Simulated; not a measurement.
# Uniaxial strain in ZrN

Cell: an entry of the Crystallography Open Database (COD), whose atoms a relaxation with PBE at fixed cell left in place.

```
Zr N
1.0
     0.00000    2.28423    2.28423
     2.28423    0.00000    2.28423
     2.28423    2.28423    0.00000
Zr N
1 1
Direct
  0.00000 0.00000 0.00000
  0.50000 0.50000 0.50000
```

Atom numbers follow the list; atoms alike are taken as one site, whose name carries the number of the first.

All values are calculated (DFT, PBE, plane waves and PAW, scalar-relativistic, 420 eV cutoff, Γ-centred 18×18×18 k-points, Fermi–Dirac smearing 0.05 eV), not measured.

The cell is stretched along z (the third Cartesian axis of the run's cell), x and y held, and the ions relax again each time. Tension counts as positive.

| strain along z (%) | stress along z (GPa) | stress along x (GPa) |
| --- | --- | --- |
| -3 | -24.7 | -8.3 |
| -2 | ? | ? |
| -1 | -10.4 | -5.7 |
| 0 | -4.5 | -4.5 |
| +1 | 0.9 | -3.3 |
| +2 | 5.6 | -2.2 |
| +3 | 9.8 | -1.1 |

Task: Estimate the row at -2 % from the others.

Result: stress along z (GPa): -17.1; stress along x (GPa): -7.0. Worked: parabolas through the other 6 rows give -17.3 and -7.0 GPa at -2 %. Their slopes at zero strain are 574 GPa (C₁₁) and 120 GPa (C₁₂). They hold at this cell, where the calculated pressure is 4.5 GPa, and with no gap in the run.

All values belong to this cell and structure model.

Run times: 7 timed runs behind this (inputs of 2 atoms) took 4.9 to 10 s of wall time each (median 9.4 s), on one thread of Intel Xeon Platinum 8488C (Sapphire Rapids). Launch command: `dft run input.yaml --threads 1 --pin off --max-ram 3072MiB --backend cpu --events-out ev --progress --plain --runs-dir out`. The hosts were shared with other jobs. The program was a development build.
